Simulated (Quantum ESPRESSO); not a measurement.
**Nb2N: equation of state with PBE**

Crystal: Nb2N.

```
CELL_PARAMETERS angstrom
3.15742 0.00000 0.00000
-1.57871 2.73441 0.00000
0.00000 0.00000 4.85669
ATOMIC_POSITIONS crystal
Nb 0.33333 0.66667 0.74758
Nb 0.66667 0.33333 0.25242
N 0.00000 0.00000 0.50000
```

The cell comes from a database or a generator and needn't be the stable form of this composition.

| Quantity | Value |
| --- | --- |
| Program | Quantum ESPRESSO 7.5 |
| Task | equation of state |
| Functional | PBE |
| Potentials or basis | SSSP 1.3 efficiency PBE |
| Cutoff | 816 eV |
| Density cutoff | 6531 eV |
| k mesh | 10 × 10 × 6 |
| Occupations | fermi-dirac, width 0.05 eV |
| Spin | no spin polarisation |

```
Equilibrium volume                        : 13.80 Å³/atom
Bulk modulus at fixed shape and positions : 254 GPa
Pressure derivative of the bulk modulus   : 4.3
```

Energy against volume, from the lowest point:
| volume (Å³/atom) | energy (meV/atom) |
| --- | --- |
| 13.138 | 26.62 |
| 13.418 | 8.11 |
| 13.697 | 0.00 |
| 13.977 | 1.22 |
| 14.257 | 10.83 |
| 14.536 | 27.94 |
| 14.816 | 51.81 |

All runs of the series together: 7.8 min on 1 thread of Arm Neoverse V1 (shared host).

Caveat: the cell was scaled at fixed shape and fractional positions, which overstates the stiffness of a crystal with free parameters, most of all of layers and chains.
